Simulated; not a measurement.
Crystal: ZnNi.

```
Zn Ni
1.0
     2.90830    0.00000    0.00000
     0.00000    2.90830    0.00000
     0.00000    0.00000    2.90830
Zn Ni
1 1
Direct
  0.50000 0.50000 0.50000
  0.00000 0.00000 0.00000
```

* Program: an electronic-structure code
* Task: relaxation of cell and atoms
* Functional: PBEsol
* Dispersion: D3(BJ)
* Potentials or basis: built-in PAW
* Cutoff: 420 eV
* Density cutoff: 1680 eV
* k mesh: 8 × 8 × 8
* Occupations: gaussian, width 0.1 eV
* Spin: collinear spin, ferromagnetic start
* Starting moments: [0.0, 1.0] μB
* Hubbard terms: Ni d U = 7 eV

At the start: pressure -17.6 GPa; volume 12.30 Å³/atom.

Q: How do energy, volume and symmetry change on relaxing?

A: Over 4 steps the energy falls by 88.7 meV/atom and the volume is 10.88 Å³/atom (-11.5 %); space group Pm-3m (No. 221, to 0.05 Å); moment 0.00 μB per cell.

The path:
| step | energy change (eV) | largest force (eV/Å) | pressure (GPa) | volume (Å³) |
| --- | --- | --- | --- | --- |
| 1 | 0.0000 | 0.0000 | -17.63 | 24.60 |
| 2 | -0.1773 | 0.0000 | -0.84 | 21.85 |
| 3 | -0.1775 | 0.0000 | 0.19 | 21.74 |
| 4 | -0.1775 | 0.0000 | 0.00 | 21.76 |

Final structure:
```yaml
crystal:
  lattice:
    - [2.79181, 0.00000, 0.00000]
    - [0.00000, 2.79181, 0.00000]
    - [0.00000, 0.00000, 2.79181]
  atoms:
    - { symbol: Zn, position: [0.50000, 0.50000, 0.50000] }
    - { symbol: Ni, position: [0.00000, 0.00000, 0.00000] }
```

Caveat: the magnetic or orbital state may not be the lowest; the volume moved by -12 % from the deposited cell, more than functionals usually miss; the U is typed as a test and isn't derived for this compound; the starting moments weren't kept.

Cost: the PBEsol+D3(BJ)+U cell relaxation behind this (2 atoms in its input) took 35 s of wall time on 2 threads of Arm Neoverse V1. The host was shared, so the time is rough. The program was a development build.
